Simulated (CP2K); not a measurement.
# PBE/DZVP on Cd2SeS: a test of settings

Aim: start from a run with usual settings and see what each changed setting does to the results.

Computed with CP2K 2026.2 (PBE/DZVP, atoms fixed, no spin polarisation, unless a step's input says otherwise).

## Step 1: The structure to begin with

The structure is trigonal, space group P3m1 (No. 156). The conventional cell has a = 4.251 Å, b = 4.251 Å, c = 6.929 Å, α = 90.00°, β = 90.00°, γ = 120.00°. Cd (site symmetry 3m) has 1 S at 2.55 Å and 3 Se at 2.63 Å as nearest neighbours. Cd (site symmetry 3m) is surrounded by 3 S at 2.57 Å and 1 Se at 2.66 Å. Se (site symmetry 3m) has 4 Cd at 2.63 to 2.66 Å as nearest neighbours. Around S (site symmetry 3m) lie 4 Cd at 2.55 to 2.57 Å.

Coordinates:

```
CELL_PARAMETERS angstrom
4.25058 0.00000 0.00000
-2.12529 3.68111 0.00000
0.00000 0.00000 6.92932
ATOMIC_POSITIONS crystal
Cd 0.00000 0.00000 0.48932
Cd 0.33333 0.66667 0.01058
Se 0.33333 0.66667 0.62643
S 0.00000 0.00000 0.12167
```

The structure type (database structure) is imposed and need not be the compound's stable one.

## Step 2: The reference run

A small atomic basis brings errors of its own in gap and pressure, and the grid adds noise to the pressure.

Contents of run.inp:

```
&GLOBAL
 PROJECT run
 RUN_TYPE ENERGY_FORCE
 PRINT_LEVEL LOW
&END GLOBAL
&FORCE_EVAL
 METHOD QS
 STRESS_TENSOR ANALYTICAL
 &DFT
  BASIS_SET_FILE_NAME BASIS_MOLOPT
  POTENTIAL_FILE_NAME GTH_POTENTIALS
  &QS
   EXTRAPOLATION USE_GUESS
  &END QS
  &MGRID
   CUTOFF 350
   REL_CUTOFF 50
  &END MGRID
  &XC
   &XC_FUNCTIONAL PBE
   &END XC_FUNCTIONAL
  &END XC
  &KPOINTS
   SCHEME MONKHORST-PACK 5 5 3
   SYMMETRY F
   FULL_GRID F
  &END KPOINTS
  &SCF
   ADDED_MOS 10
   EPS_SCF 1e-6
   MAX_SCF 80
   &DIAGONALIZATION
   &END DIAGONALIZATION
   &MIXING
    METHOD BROYDEN_MIXING
    ALPHA 0.3
   &END MIXING
   &SMEAR
    METHOD FERMI_DIRAC
    ELECTRONIC_TEMPERATURE [K] 232
   &END SMEAR
   &PRINT
    &ITERATION_INFO
    &END ITERATION_INFO
   &END PRINT
  &END SCF
  &PRINT
   &BAND_STRUCTURE
    FILE_NAME bands.bs
    ADDED_MOS 6
    &KPOINT_SET
     UNITS B_VECTOR
     SPECIAL_POINT 0.00000000 0.00000000 0.00000000
     NPOINTS 0
    &END KPOINT_SET
    &KPOINT_SET
     UNITS B_VECTOR
     SPECIAL_POINT 0.50000000 0.00000000 0.00000000
     NPOINTS 0
    &END KPOINT_SET
    &KPOINT_SET
     UNITS B_VECTOR
     SPECIAL_POINT 0.33333333 0.33333333 0.00000000
     NPOINTS 0
    &END KPOINT_SET
    &KPOINT_SET
     UNITS B_VECTOR
     SPECIAL_POINT 0.00000000 0.00000000 0.50000000
     NPOINTS 0
    &END KPOINT_SET
    &KPOINT_SET
     UNITS B_VECTOR
     SPECIAL_POINT 0.50000000 0.00000000 0.50000000
     NPOINTS 0
    &END KPOINT_SET
    &KPOINT_SET
     UNITS B_VECTOR
     SPECIAL_POINT 0.33333333 0.33333333 0.50000000
     NPOINTS 0
    &END KPOINT_SET
   &END BAND_STRUCTURE
  &END PRINT
 &END DFT
 &SUBSYS
  &CELL
   A 4.25057584 0.00000000 0.00000000
   B -2.12528792 3.68110666 0.00000000
   C -0.00000000 -0.00000000 6.92931590
  &END CELL
  &COORD
   SCALED
   Cd -0.00000000 -0.00000000 0.48931690
   Cd 0.33333333 0.66666667 0.01058058
   Se 0.33333333 0.66666667 0.62643281
   S -0.00000000 -0.00000000 0.12166870
  &END COORD
  &KIND Cd
   BASIS_SET DZVP-MOLOPT-SR-GTH
   POTENTIAL GTH-PBE
  &END KIND
  &KIND Se
   BASIS_SET DZVP-MOLOPT-SR-GTH
   POTENTIAL GTH-PBE
  &END KIND
  &KIND S
   BASIS_SET DZVP-MOLOPT-SR-GTH
   POTENTIAL GTH-PBE
  &END KIND
 &END SUBSYS
 &PRINT
  &STRESS_TENSOR
  &END STRESS_TENSOR
  &FORCES
  &END FORCES
 &END PRINT
&END FORCE_EVAL
```

Launch:

```sh
$ cp2k.psmp -i run.inp
```

Standard output (excerpt; [...] marks lines left out):

```text
[...]
 CP2K| version string:                                       CP2K version 2026.2
[...]
                             - Atoms:                                          4
[...]
                             - Spherical basis functions:                     76
[...]
 Number of electrons:                                                         36
[...]
     1 NoMix/Diag. 0.30E+00    0.4     1.72042707      -111.9746486313 -1.12E+02
[...]
    13 Broy./Diag. 0.30E+00    0.6     0.00000083      -111.8654607517  6.00E-06
  *** SCF run converged in    13 steps ***
[...]
  Overlap energy of the core charge distribution:               0.00000000189185
  Self energy of the core charge distribution:               -191.80721808282851
  Core Hamiltonian energy:                                     58.18787819907399
  Hartree energy:                                              39.37620274724786
  Exchange-correlation energy:                                -17.62232361704477
  Electronic entropic energy:                                  -0.00000000001419
  Fermi energy:                                                 0.12543454070015
  Total energy:                                              -111.86546075167378
  Total energy (extrapolated to T->0):                       -111.86546075166669
[...]
 ENERGY| Total FORCE_EVAL ( QS ) energy [hartree]           -111.865456462358708
 FORCES| Atomic forces [hartree/bohr]
 FORCES|   Atom     x               y               z               |f|
 FORCES|      1 -4.66592054E-09  1.91892489E-08 -2.54181071E-04   2.54181072E-04
 FORCES|      2  4.06530334E-09  3.86520804E-08  2.72904384E-05   2.72904660E-05
 FORCES|      3  7.48328688E-09 -5.24085805E-08  6.10085393E-04   6.10085395E-04
 FORCES|      4 -9.65956846E-10 -8.86206305E-09 -3.62211786E-04   3.62211786E-04
 FORCES| Sum     5.91671283E-09 -3.42931426E-09  2.09829742E-05
 FORCES| Total atomic force                                       2.09829753E-05
 STRESS| Analytical stress tensor [bar]
 STRESS|                        x                   y                   z
 STRESS|      x        2.36730334714E+04   3.75347476773E-01   1.24137721225E-03
 STRESS|      y        3.75347476773E-01   2.36735194804E+04   5.68210145911E-02
 STRESS|      z        1.24137721225E-03   5.68210145911E-02   2.42474425485E+04
 STRESS| 1/3 Trace                                             2.38646651668E+04
 STRESS| Determinant                                           1.35888492011E+13
[...]
```

Wall time 10 s (2 threads of Arm Neoverse V2, shared host); peak memory 0.3 GiB.

Gap 0.72 eV; pressure 2.4 GPa.

## Step 3: Change: ELECTRONIC_TEMPERATURE = 3000

Edit run.inp of step 2 so:

```diff
@@ -39,3 +39,3 @@
     METHOD FERMI_DIRAC
-    ELECTRONIC_TEMPERATURE [K] 232
+    ELECTRONIC_TEMPERATURE [K] 3000
    &END SMEAR
```

Launch:

```sh
$ cp2k.psmp -i run.inp
```

Standard output (excerpt; [...] marks lines left out):

```text
[...]
 CP2K| version string:                                       CP2K version 2026.2
[...]
                             - Atoms:                                          4
[...]
                             - Spherical basis functions:                     76
[...]
 Number of electrons:                                                         36
[...]
     1 NoMix/Diag. 0.30E+00    0.4     1.71607884      -111.9746486313 -1.12E+02
[...]
    13 Broy./Diag. 0.30E+00    0.6     0.00000064      -111.8658282096  5.73E-06
  *** SCF run converged in    13 steps ***
[...]
  Overlap energy of the core charge distribution:               0.00000000189185
  Self energy of the core charge distribution:               -191.80721808282851
  Core Hamiltonian energy:                                     58.18605253177915
  Hartree energy:                                              39.37751764189647
  Exchange-correlation energy:                                -17.62106903805457
  Electronic entropic energy:                                  -0.00111126453993
  Fermi energy:                                                 0.14019900849792
  Total energy:                                              -111.86582820963072
  Total energy (extrapolated to T->0):                       -111.86527257736076
[...]
 ENERGY| Total FORCE_EVAL ( QS ) energy [hartree]           -111.865824435717002
 FORCES| Atomic forces [hartree/bohr]
 FORCES|   Atom     x               y               z               |f|
 FORCES|      1 -4.63984257E-09  2.07611512E-08 -6.06373965E-04   6.06373965E-04
 FORCES|      2  4.05662688E-09  3.70324803E-08  2.93443139E-04   2.93443141E-04
 FORCES|      3  7.65852019E-09 -5.24498304E-08  6.72337839E-04   6.72337841E-04
 FORCES|      4 -9.56154724E-10 -8.88989353E-09 -3.38469804E-04   3.38469804E-04
 FORCES| Sum     6.11914977E-09 -3.54609250E-09  2.09372092E-05
 FORCES| Total atomic force                                       2.09372104E-05
[...]
```

Wall time 10 s (2 threads of Arm Neoverse V2, shared host); peak memory 0.3 GiB.

Against the reference run the gap moves by +0.01 eV and the energy by -2.5 meV/atom.

## Step 4: Change: CUTOFF = 200

Edit run.inp of step 3 so:

```diff
@@ -15,3 +15,3 @@
   &MGRID
-   CUTOFF 350
+   CUTOFF 200
    REL_CUTOFF 50
@@ -39,3 +39,3 @@
     METHOD FERMI_DIRAC
-    ELECTRONIC_TEMPERATURE [K] 3000
+    ELECTRONIC_TEMPERATURE [K] 232
    &END SMEAR
```

Launch:

```sh
$ cp2k.psmp -i run.inp
```

Standard output (excerpt; [...] marks lines left out):

```text
[...]
 CP2K| version string:                                       CP2K version 2026.2
[...]
                             - Atoms:                                          4
[...]
                             - Spherical basis functions:                     76
[...]
 Number of electrons:                                                         36
[...]
     1 NoMix/Diag. 0.30E+00    0.5     1.72043602      -111.9747283289 -1.12E+02
[...]
    13 Broy./Diag. 0.30E+00    0.7     0.00000083      -111.8655420626  5.98E-06
  *** SCF run converged in    13 steps ***
[...]
  Overlap energy of the core charge distribution:               0.00000000189185
  Self energy of the core charge distribution:               -191.80721808282851
  Core Hamiltonian energy:                                     58.18791090238103
  Hartree energy:                                              39.37617717904644
  Exchange-correlation energy:                                -17.62241206303594
  Electronic entropic energy:                                  -0.00000000001420
  Fermi energy:                                                 0.12543480199131
  Total energy:                                              -111.86554206255936
  Total energy (extrapolated to T->0):                       -111.86554206255225
[...]
 ENERGY| Total FORCE_EVAL ( QS ) energy [hartree]           -111.865537746204396
 FORCES| Atomic forces [hartree/bohr]
 FORCES|   Atom     x               y               z               |f|
 FORCES|      1 -9.61204797E-08  7.19907052E-08  1.43953348E-03   1.43953349E-03
 FORCES|      2  2.31575415E-06 -1.29606012E-06 -1.36032139E-03   1.36032398E-03
 FORCES|      3  6.58395043E-08 -8.61020052E-08  6.14680277E-04   6.14680287E-04
 FORCES|      4 -6.63322580E-08  2.88789503E-08 -3.62209140E-04   3.62209147E-04
 FORCES| Sum     2.21914092E-06 -1.28129247E-06  3.31683228E-04
 FORCES| Total atomic force                                       3.31693126E-04
[...]
```

Wall time 11 s (2 threads of Arm Neoverse V2, shared host); peak memory 0.25 GiB.

Against the reference run the gap moves by 0.00 eV and the energy by -0.6 meV/atom.

## Step 5: Change: XC_FUNCTIONAL = OLYP

Edit run.inp of step 4 so:

```diff
@@ -15,3 +15,3 @@
   &MGRID
-   CUTOFF 200
+   CUTOFF 350
    REL_CUTOFF 50
@@ -19,3 +19,3 @@
   &XC
-   &XC_FUNCTIONAL PBE
+   &XC_FUNCTIONAL OLYP
    &END XC_FUNCTIONAL
```

Launch:

```sh
$ cp2k.psmp -i run.inp
```

Standard output (excerpt; [...] marks lines left out):

```text
[...]
 CP2K| version string:                                       CP2K version 2026.2
[...]
                             - Atoms:                                          4
[...]
                             - Spherical basis functions:                     76
[...]
 Number of electrons:                                                         36
[...]
     1 NoMix/Diag. 0.30E+00    0.4     1.75272258      -111.9924566760 -1.12E+02
[...]
    16 Broy./Diag. 0.30E+00    0.6     0.00000017      -111.8928060726  2.85E-06
  *** SCF run converged in    16 steps ***
[...]
  Overlap energy of the core charge distribution:               0.00000000189185
  Self energy of the core charge distribution:               -191.80721808282851
  Core Hamiltonian energy:                                     58.51661691627130
  Hartree energy:                                              39.12552105805921
  Exchange-correlation energy:                                -17.72772596601092
  Electronic entropic energy:                                  -0.00000000000025
  Fermi energy:                                                 0.14422382524922
  Total energy:                                              -111.89280607261733
  Total energy (extrapolated to T->0):                       -111.89280607261720
[...]
 ENERGY| Total FORCE_EVAL ( QS ) energy [hartree]           -111.892808590836637
 FORCES| Atomic forces [hartree/bohr]
 FORCES|   Atom     x               y               z               |f|
 FORCES|      1 -6.16696211E-09  1.99596206E-08 -1.80557213E-04   1.80557214E-04
 FORCES|      2  3.22177952E-09  3.75969801E-08  2.68224315E-05   2.68224581E-05
 FORCES|      3  1.84027111E-08 -5.34569827E-08  1.83488733E-04   1.83488742E-04
 FORCES|      4 -1.56339389E-09 -1.21921293E-08  3.40207866E-05   3.40207888E-05
 FORCES| Sum     1.38941346E-08 -8.09251139E-09  6.37747385E-05
 FORCES| Total atomic force                                       6.37747406E-05
[...]
```

Wall time 12 s (2 threads of Arm Neoverse V2, shared host); peak memory 0.3 GiB.

Totals of another method or basis aren't compared here.

## Step 6: Change: ELECTRONIC_TEMPERATURE = 50

Edit run.inp of step 5 so:

```diff
@@ -19,3 +19,3 @@
   &XC
-   &XC_FUNCTIONAL OLYP
+   &XC_FUNCTIONAL PBE
    &END XC_FUNCTIONAL
@@ -39,3 +39,3 @@
     METHOD FERMI_DIRAC
-    ELECTRONIC_TEMPERATURE [K] 232
+    ELECTRONIC_TEMPERATURE [K] 50
    &END SMEAR
```

Launch:

```sh
$ cp2k.psmp -i run.inp
```

Standard output (excerpt; [...] marks lines left out):

```text
[...]
 CP2K| version string:                                       CP2K version 2026.2
[...]
                             - Atoms:                                          4
[...]
                             - Spherical basis functions:                     76
[...]
 Number of electrons:                                                         36
[...]
     1 NoMix/Diag. 0.30E+00    0.4     1.72042707      -111.9746486313 -1.12E+02
[...]
    13 Broy./Diag. 0.30E+00    0.6     0.00000083      -111.8654607517  6.00E-06
  *** SCF run converged in    13 steps ***
[...]
  Overlap energy of the core charge distribution:               0.00000000189185
  Self energy of the core charge distribution:               -191.80721808282851
  Core Hamiltonian energy:                                     58.18787819916181
  Hartree energy:                                              39.37620274718990
  Exchange-correlation energy:                                -17.62232361708977
  Electronic entropic energy:                                  -0.00000000000000
  Fermi energy:                                                 0.12681446292177
  Total energy:                                              -111.86546075167473
  Total energy (extrapolated to T->0):                       -111.86546075167473
[...]
 ENERGY| Total FORCE_EVAL ( QS ) energy [hartree]           -111.865456462357898
 FORCES| Atomic forces [hartree/bohr]
 FORCES|   Atom     x               y               z               |f|
 FORCES|      1 -4.66591449E-09  1.91892453E-08 -2.54181057E-04   2.54181058E-04
 FORCES|      2  4.06530026E-09  3.86520816E-08  2.72904290E-05   2.72904566E-05
 FORCES|      3  7.48328744E-09 -5.24085807E-08  6.10085391E-04   6.10085393E-04
 FORCES|      4 -9.65957463E-10 -8.86206201E-09 -3.62211788E-04   3.62211788E-04
 FORCES| Sum     5.91671574E-09 -3.42931576E-09  2.09829742E-05
 FORCES| Total atomic force                                       2.09829753E-05
[...]
```

It took 10 s on 2 threads of Arm Neoverse V2, shared host; peak memory 0.3 GiB.

Against the reference run the gap moves by 0.00 eV and the energy by 0.0 meV/atom.

## Step 7: Change: CUTOFF = 280

Edit run.inp of step 6 so:

```diff
@@ -15,3 +15,3 @@
   &MGRID
-   CUTOFF 350
+   CUTOFF 280
    REL_CUTOFF 50
@@ -39,3 +39,3 @@
     METHOD FERMI_DIRAC
-    ELECTRONIC_TEMPERATURE [K] 50
+    ELECTRONIC_TEMPERATURE [K] 232
    &END SMEAR
```

Launch:

```sh
$ cp2k.psmp -i run.inp
```

Standard output (excerpt; [...] marks lines left out):

```text
[...]
 CP2K| version string:                                       CP2K version 2026.2
[...]
                             - Atoms:                                          4
[...]
                             - Spherical basis functions:                     76
[...]
 Number of electrons:                                                         36
[...]
     1 NoMix/Diag. 0.30E+00    0.5     1.72042930      -111.9746606155 -1.12E+02
[...]
    13 Broy./Diag. 0.30E+00    0.7     0.00000083      -111.8654728079  6.00E-06
  *** SCF run converged in    13 steps ***
[...]
  Overlap energy of the core charge distribution:               0.00000000189185
  Self energy of the core charge distribution:               -191.80721808282851
  Core Hamiltonian energy:                                     58.18789281442514
  Hartree energy:                                              39.37619065112758
  Exchange-correlation energy:                                -17.62233819251879
  Electronic entropic energy:                                  -0.00000000001419
  Fermi energy:                                                 0.12543457948889
  Total energy:                                              -111.86547280791692
  Total energy (extrapolated to T->0):                       -111.86547280790982
[...]
 ENERGY| Total FORCE_EVAL ( QS ) energy [hartree]           -111.865468516283713
 FORCES| Atomic forces [hartree/bohr]
 FORCES|   Atom     x               y               z               |f|
 FORCES|      1 -2.43144008E-09  1.78984839E-08 -1.94606393E-04   1.94606393E-04
 FORCES|      2 -2.22572923E-08  5.38697601E-08 -4.60032209E-05   4.60032579E-05
 FORCES|      3 -1.85065293E-08 -3.74052323E-08  6.08412437E-04   6.08412439E-04
 FORCES|      4 -2.49131290E-09 -7.98161514E-09 -3.61904403E-04   3.61904403E-04
 FORCES| Sum    -4.56865745E-08  2.63813966E-08  5.89842031E-06
 FORCES| Total atomic force                                       5.89865624E-06
[...]
```

It took 11 s on 2 threads of Arm Neoverse V2, shared host; peak memory 0.28 GiB.

Against the reference run the gap moves by 0.00 eV and the energy by -0.1 meV/atom.

## Step 8: Change: BASIS_SET = TZVP-MOLOPT-SR-GTH

Edit run.inp of step 7 so:

```diff
@@ -15,3 +15,3 @@
   &MGRID
-   CUTOFF 280
+   CUTOFF 350
    REL_CUTOFF 50
@@ -97,3 +97,3 @@
   &KIND Cd
-   BASIS_SET DZVP-MOLOPT-SR-GTH
+   BASIS_SET TZVP-MOLOPT-SR-GTH
    POTENTIAL GTH-PBE
@@ -101,3 +101,3 @@
   &KIND Se
-   BASIS_SET DZVP-MOLOPT-SR-GTH
+   BASIS_SET TZVP-MOLOPT-SR-GTH
    POTENTIAL GTH-PBE
@@ -105,3 +105,3 @@
   &KIND S
-   BASIS_SET DZVP-MOLOPT-SR-GTH
+   BASIS_SET TZVP-MOLOPT-SR-GTH
    POTENTIAL GTH-PBE
```

Launch:

```sh
$ cp2k.psmp -i run.inp
```

Standard output:

```text
[... start of the log left out ...]
 * /| |                                                                        *
 *******************************************************************************

 ===== Routine Calling Stack =====

            3 read_qs_kind
            2 create_qs_kind_set
            1 CP2K

Program received signal SIGABRT: Process abort signal.

Backtrace for this error:
#0  0x4c256103f957 in ???
#1  0x4c25818f4cac in __pthread_kill_implementation
#2  0x4c258189bfb7 in raise
#3  0x4c2581885d37 in abort
#4  0x4c2561712d83 in ???
#5  0x4c2561714297 in ???
#6  0x4c256166551b in ???
#7  0x4c256134c01b in ???
#8  0x4c2561354daf in ???
#9  0x4c2561427903 in ???
#10  0x4c25612e3803 in ???
#11  0x4c25610e546f in ???
#12  0x4c25619c6783 in ???
#13  0x4c25619c9d0b in ???
#14  0x4c25610e0db3 in ???
#15  0x4c25610def13 in ???
#16  0x4c2581886573 in __libc_start_call_main
#17  0x4c2581886657 in __libc_start_main_impl
#18  0x4c25610df06f in ???
#19  0xffffffffffffffff in ???
```

It took 0.23 s on 2 threads of Arm Neoverse V2, shared host; peak memory 0.13 GiB.

The program refused the job.

## Step 9: What moved

| change | ends | gap (eV) | energy (meV/atom) | pressure (GPa) | time |
| --- | --- | --- | --- | --- | --- |
| none | converged | 0.72 | 0 | 2.4 | 10 s |
| ELECTRONIC_TEMPERATURE = 3000 | converged | +0.01 | -2.5 | +0.1 | 10 s |
| CUTOFF = 200 | converged | 0.00 | -0.6 | 0.0 | 11 s |
| XC_FUNCTIONAL = OLYP | converged | +0.38 | – | +1.4 | 12 s |
| ELECTRONIC_TEMPERATURE = 50 | converged | 0.00 | 0.0 | 0.0 | 10 s |
| CUTOFF = 280 | converged | 0.00 | -0.1 | 0.0 | 11 s |
| BASIS_SET = TZVP-MOLOPT-SR-GTH | refused | – | – | – | 0.23 s |

The first row holds values, the others changes from it. Keys are the program's: temperature in eV (tblite) or K (CP2K), cutoffs in Ry, CUTOFP in Å. Among the numerical settings, ELECTRONIC_TEMPERATURE = 3000 moves the energy most (-2.5 meV/atom). 1 of the 6 changes gave no result. The changed runs test settings; they are no properties of the crystal.
